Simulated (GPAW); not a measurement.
PbO (Litharge):

```xyz
4
Lattice="3.9900 0.0000 0.0000 0.0000 3.9900 0.0000 0.0000 0.0000 5.0100" Properties=species:S:1:pos:R:3 pbc="T T T"
Pb    1.9950    0.0000    3.8076
Pb    0.0000    1.9950    1.2024
O     1.9950    1.9950    0.0000
O     0.0000    0.0000    0.0000
```

```yaml
Program: GPAW 26.7.0
Task: relaxation of cell and atoms
Functional: LDA
Potentials_or_basis: the program's PAW data sets (release 1.2.1) made for this functional
Cutoff: 800 eV
Basis: pw
k_mesh: 4 × 4 × 4
Occupations: fermi-dirac, width 0.05 eV
Spin: no spin polarisation
```

At the start: pressure -4.3 GPa; volume 19.94 Å³/atom.

Task: Where does the relaxation end?

Result: Over 13 steps the energy falls by 13.4 meV/atom and the volume is 18.84 Å³/atom (-5.5 %); space group P4/nmm (No. 129, to 0.05 Å).

The path:
```tsv
step	energy change (eV)	largest force (eV/Å)	pressure (GPa)	volume (Å³)
1	0.0000	0.6705	-4.26	79.76
2	-0.0213	0.4495	-3.35	79.31
3	-0.0446	0.1549	-0.69	78.02
4	-0.0456	0.1305	-0.73	77.95
5	-0.0526	0.0483	-0.43	76.58
6	-0.0529	0.0126	-0.15	76.33
7	-0.0529	0.0076	-0.04	76.26
8	-0.0529	0.0131	-0.01	76.23
9	-0.0530	0.0354	0.12	76.06
10	-0.0531	0.0517	0.23	75.84
11	-0.0533	0.0552	0.28	75.50
12	-0.0535	0.0330	0.18	75.32
13	-0.0536	0.0080	0.04	75.35
```

Final structure:
```yaml
crystal:
  lattice:
    - [3.92727, 0.00000, 0.00000]
    - [0.00000, 3.92727, 0.00000]
    - [0.00000, 0.00000, 4.88532]
  atoms:
    - { symbol: Pb, position: [0.50000, 0.00000, 0.75868] }
    - { symbol: Pb, position: [0.00000, 0.50000, 0.24132] }
    - { symbol: O, position: [0.50000, 0.50000, 0.00000] }
    - { symbol: O, position: [0.00000, 0.00000, 0.00000] }
```

Caveat: the k mesh is coarse; the real-space grid changes only in steps as the cell moves.

Time and hardware: the LDA cell relaxation behind this (4 atoms in its input) took 11 min of wall time on one thread of Arm Neoverse V1. The host was shared, so the time is rough.
